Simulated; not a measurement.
# LaI: response to strain

Aim: deform LaI (zz strain of +2 %) and compute stress, forces and field gradients with LAPW, PAW and all-electron datasets made for the crystal.

Method: DFT PBEsol, scalar-relativistic.

## 1. Starting point

It takes space group P6_3/mmc (No. 194, hexagonal). Conventional cell: a = 3.929 Å, b = 3.929 Å, c = 9.712 Å, α = 90.00°, β = 90.00°, γ = 120.00°. La (site symmetry -3m) has 6 I at 3.32 Å in its first shell of neighbours. I (site symmetry -6m2) has 6 La at 3.32 Å in its first shell of neighbours.

Coordinates:

```cif
data_structure
_symmetry_space_group_name_H-M 'P 1'
_symmetry_Int_Tables_number 1
_cell_length_a 3.9292
_cell_length_b 3.9292
_cell_length_c 9.7120
_cell_angle_alpha 90.000
_cell_angle_beta 90.000
_cell_angle_gamma 120.000
_cell_volume 129.85
loop_
_atom_site_label
_atom_site_type_symbol
_atom_site_fract_x
_atom_site_fract_y
_atom_site_fract_z
_atom_site_occupancy
La1 La 0.00000 0.00000 0.00000 1
La2 La 0.00000 0.00000 0.50000 1
I1 I 0.33333 0.66667 0.25000 1
I2 I 0.66667 0.33333 0.75000 1
```

Atoms are numbered in the order of the input: La1, La2, I3, I4.

## 2. The deformed structure

Space group P6_3/mmc before, P6_3/mmc after.

## 3. All-electron LAPW

Contents of input.yaml:

```yaml
crystal:
  lattice:
    - [3.9292012919, 0.0, 0.0]
    - [-1.9646006459, 3.4027881353, 0.0]
    - [0.0, 0.0, 9.90624]
  atoms:
    - { symbol: La, position: [0.0, 0.0, 0.0] }
    - { symbol: La, position: [0.0, 0.0, 0.5] }
    - { symbol: I, position: [0.3333333333, 0.6666666667, 0.25] }
    - { symbol: I, position: [0.6666666667, 0.3333333333, 0.75] }
kpoints:
  mp_grid: { grid: [8, 8, 3] }
  band_path:
    path:
      - [0.0, 0.0, 0.0]
      - [0.5, 0.0, 0.0]
      - [0.3333333333, 0.3333333333, 0.0]
      - [0.0, 0.0, 0.0]
      - [0.0, 0.0, 0.5]
      - [0.5, 0.0, 0.5]
      - [0.3333333333, 0.3333333333, 0.5]
      - [0.0, 0.0, 0.5]
      - [0.5, 0.0, 0.5]
    npoints: 5
scf:
  occupations: { method: fermi_dirac, width: 0.02 }
hamiltonian:
  xc: pbesol
  pseudopotentials: { kind: all_electron, lapw: { basis_error: 0.001 } }
output:
  forces: true
  stress: true
  eigenvalues: true
```

Command:

```console
dft run input.yaml --threads 1 --pin off --max-ram 4096MiB --backend cpu --events-out ev --progress --plain --runs-dir out
```

What it wrote, shortened:

```text
LAPW: plane waves up to 6.177 Å⁻¹, error target 1.0e-3 eV per atom; small_component_spin mean_spin; I in spheres of 1.668 Å, 25 of its electrons in bands, Dirac shells []; La in spheres of 1.691 Å, 29 of its electrons in bands, Dirac shells []
[...]
Pseudopotentials: kind: all_electron
Pseudopotential: La, LAPW, valence charge 29, Koelling and Harmon's equation, gaussian nucleus
Pseudopotential: I, LAPW, valence charge 25, Koelling and Harmon's equation, gaussian nucleus
Functional definition: PBEsol
[...]
Crystal: 4 atoms, lattice volume = 132.449 Å³
Basis set: ecut = 145.37862364855525 eV, 511 PW (Γ), exchange–correlation at level 2
Bands: 65, of which v1, the nominal top of the filled ones, is band 54 counted from 1 (53 counted from 0)
Symmetry: 24 space group operations
Space group: P63/mmc (ITA 194), of the structure as read, at distance tolerance 5.1e-5 Å
k-points: 20 of 192
[...]
SCF iter   1: F=—  HF=-849166.605185 eV  |F-HF|=—  |Δ(HF+E_count)|=         —  Δρ=1.52e-2  dr2=1.52e0  ethr=1.41e-3  ⟨swp⟩=2.0  Hψ=8085  notcnv=0
[...]
the basis was enlarged: its passes take 408.3 KiB over the memory plan, 1 of 1 planned eigensolver slots
[...]
SCF iter  11: F=-849165.952587 eV  HF=-849165.952587 eV  |F-HF|=4.66e-10  |Δ(HF+E_count)|=   1.18e-8  Δρ=2.65e-6  dr2=1.33e-8  ethr=1.08e-10  ⟨swp⟩=2.0  Hψ=4165  notcnv=0
[...]
the search or the solves at the SCF's close seem to have found levels that the self-consistency loop had missed (the run counts 1). By its estimate they hold under 1e-12 electrons; where the run keeps them, the occupations were computed again with them
NSCF: frozen V_eff on 41 k-points
SCF converged after 11 iterations
Free energy (F): -849165.952587 eV
[...]
E sigma→0 (E₀):  -849165.950648 eV
Entropy (-TS):   -0.003878 eV (-0.969 meV/atom)
Fermi energy:    14.533942 eV
[...]
--- Forces (eV/Å), atoms counted from 1 ---
  atom   1  La     0.00000000    -0.00000000     0.00000000
  atom   2  La     0.00000000    -0.00000000     0.00000000
  atom   3  I      0.00000000    -0.00000000     0.00000000
  atom   4  I     -0.00000000     0.00000000     0.00000000
[...]
--- Stress (GPa, compression-positive) ---
       -1.903280       0.000000       0.000000
        0.000000      -1.903280       0.000000
        0.000000       0.000000      -3.906502
  P = ⅓ Tr σ = -2.5710 GPa (-25.710 kbar)
--- Band table (eV; the first three rows and the last of 20) ---
[...]
```

Run time: 40 s. Hardware: 1 thread of Arm Neoverse V2, shared host; peak memory 0.39 GiB.

This run gives: pressure -2.57 GPa; no gap.

## 4. PAW with frozen cores

Contents of input.yaml:

```yaml
crystal:
  lattice:
    - [3.9292012919, 0.0, 0.0]
    - [-1.9646006459, 3.4027881353, 0.0]
    - [0.0, 0.0, 9.90624]
  atoms:
    - { symbol: La, position: [0.0, 0.0, 0.0] }
    - { symbol: La, position: [0.0, 0.0, 0.5] }
    - { symbol: I, position: [0.3333333333, 0.6666666667, 0.25] }
    - { symbol: I, position: [0.6666666667, 0.3333333333, 0.75] }
kpoints:
  mp_grid: { grid: [8, 8, 3] }
scf:
  occupations: { method: fermi_dirac, width: 0.02 }
hamiltonian:
  xc: pbesol
  pseudopotentials: { kind: paw }
output:
  forces: true
  stress: true
  eigenvalues: true
  efg: { contact_densities: true }
```

Command:

```console
dft run input.yaml --threads 1 --pin off --max-ram 4096MiB --backend cpu --events-out ev --progress --plain --runs-dir out
```

What it wrote, shortened:

```text
I, La: output.efg is read without spin–orbit coupling, which moves field gradients at and beside such atoms by some per cent and up to a factor of two; PAW files take it under magnetization.noncollinear and magnetization.spin_orbit
[...]
Pseudopotentials: kind: paw
Pseudopotential: La, paw, valence charge 11, recommended cutoff 420 eV (normal)
Pseudopotential: I, paw, valence charge 17, recommended cutoff 420 eV (normal)
[... 1 set-up line as earlier in the session ...]
[...]
Crystal: 4 atoms, lattice volume = 132.449 Å³
Basis set: ecut = 420 eV, 2613 PW (Γ), exchange–correlation on 54×54×144 points (8 copies of the dense FFT grid, shifted against one another)
Bands: 34, of which v1, the nominal top of the filled ones, is band 28 counted from 1 (27 counted from 0)
[... 2 set-up lines as earlier in the session ...]
k-points: 20 of 192
[...]
--- Stress (GPa, compression-positive) ---
       -1.921967       0.000000       0.000000
        0.000000      -1.921967       0.000000
        0.000000       0.000000      -3.940976
  P = ⅓ Tr σ = -2.5950 GPa (-25.950 kbar)
--- PAW observables at the nuclei: V_zz in 10²¹ V/m², potentials from the cell's mean, atoms counted from 1 ---
  atom   1  La V_zz =    +0.577234   η = 0.0000   by run symmetry: allowed
            electrostatic potential = -9875.975997 V   contact ρ = 2244016.116002 e/Å³
  atom   2  La V_zz =    +0.577234   η = 0.0000   by run symmetry: allowed
            electrostatic potential = -9875.975997 V   contact ρ = 2244016.116002 e/Å³
  atom   3  I  V_zz =   +15.001019   η = 0.0000   by run symmetry: allowed
            electrostatic potential = -8891.709088 V   contact ρ = 1601672.596468 e/Å³
  atom   4  I  V_zz =   +15.001019   η = 0.0000   by run symmetry: allowed
            electrostatic potential = -8891.709088 V   contact ρ = 1601672.596468 e/Å³
--- Band table (eV; the first three rows and the last of 20) ---
[...]
```

It took 9.3 s on 1 thread of Arm Neoverse V2, shared host; peak memory 0.5 GiB.

In short: pressure -2.59 GPa; no gap; Vzz La1 0.58 (η = 0.00), I3 15.00 (η = 0.00) (10²¹ V/m²).

## 5. Datasets made for this crystal

Edit input.yaml of step 4 so:

```diff
@@ -16,3 +16,3 @@
   xc: pbesol
-  pseudopotentials: { kind: paw }
+  pseudopotentials: { kind: all_electron, datasets: crystal }
 output:
```

Command:

```console
dft run input.yaml --threads 1 --pin off --max-ram 4096MiB --backend cpu --events-out ev --progress --plain --runs-dir out
```

What it wrote, shortened:

```text
[...]
band count auto-derived: 43 (N_el = 36.0; filled up to band 18; 22 by the electrons, moments and atoms)
I, La: output.efg is read without spin–orbit coupling, which moves field gradients at and beside such atoms by some per cent and up to a factor of two; PAW files take it under magnetization.noncollinear and magnetization.spin_orbit
[...]
[... 1 set-up line as earlier in the session ...]
Pseudopotential: La, paw, valence charge 11, recommended cutoff 260 eV (normal), Koelling and Harmon's equation, gaussian nucleus
Pseudopotential: I, paw, valence charge 17, recommended cutoff 260 eV (normal), Koelling and Harmon's equation, gaussian nucleus
[... 1 set-up line as earlier in the session ...]
[...]
Crystal: 4 atoms, lattice volume = 132.449 Å³
Basis set: ecut = 260 eV, 1239 PW (Γ), exchange–correlation on 48×48×108 points (8 copies of the dense FFT grid, shifted against one another)
[...]
       -1.904980       0.000000       0.000000
        0.000000      -1.904980       0.000000
        0.000000       0.000000      -3.907940
  P = ⅓ Tr σ = -2.5726 GPa (-25.726 kbar)
  It holds what live shells' own plane waves past their cutoff add
--- PAW observables at the nuclei: V_zz in 10²¹ V/m², potentials from the cell's mean, atoms counted from 1 ---
  atom   1  La V_zz =    +0.666426   η = 0.0000   by run symmetry: allowed
            electrostatic potential = -9873.854082 V   contact ρ = 2243564.682060 e/Å³
  atom   2  La V_zz =    +0.666426   η = 0.0000   by run symmetry: allowed
            electrostatic potential = -9873.854082 V   contact ρ = 2243564.682060 e/Å³
  atom   3  I  V_zz =   +15.054874   η = 0.0000   by run symmetry: allowed
            electrostatic potential = -8889.692878 V   contact ρ = 1601466.704894 e/Å³
  atom   4  I  V_zz =   +15.054874   η = 0.0000   by run symmetry: allowed
            electrostatic potential = -8889.692878 V   contact ρ = 1601466.704894 e/Å³
--- Band table (eV; the first three rows and the last of 20) ---
[...]
```

It took 18 s on 1 thread of Arm Neoverse V2, shared host; peak memory 0.77 GiB.

Read from it: pressure -2.57 GPa; no gap; Vzz La1 0.67 (η = 0.00), I3 15.05 (η = 0.00) (10²¹ V/m²).

## 6. Stress and forces compared

Stress (GPa, compression positive):

```csv
method,xx,yy,zz,yz,xz,xy
LAPW,-1.90,-1.90,-3.91,0.00,0.00,0.00
PAW,-1.92,-1.92,-3.94,0.00,0.00,0.00
crystal datasets,-1.90,-1.90,-3.91,0.00,0.00,0.00
```

| method | pressure (GPa) | Vzz La1 (10²¹ V/m²) | Vzz I3 (10²¹ V/m²) | SCF cycles, by the record's count |
| --- | --- | --- | --- | --- |
| LAPW | -2.57 | – | – | 11 |
| PAW | -2.59 | 0.58 | 15.00 | 7 |
| crystal datasets | -2.57 | 0.67 | 15.05 | 9 |

## 7. Outcome

| quantity | value |
| --- | --- |
| pressure | LAPW -2.57, PAW -2.59, crystal datasets -2.57 GPa |
| largest shear or deviatoric stress (LAPW) | 1.34 GPa |

**Reading.** The largest part of the stress beyond the pressure is 1.34 GPa in size, in the zz component; the atoms are carried along and not relaxed. No run of the undeformed cell stands beside it, so pressure and stress hold what the given cell had before the change, as far as its symmetry allows. PAW: stress within 0.04 GPa of LAPW. Crystal datasets: stress within 0.01 GPa of LAPW. Spin-orbit coupling is left out, though the cell holds La; in elements this heavy it can shift bands and gaps by tenths of an eV.
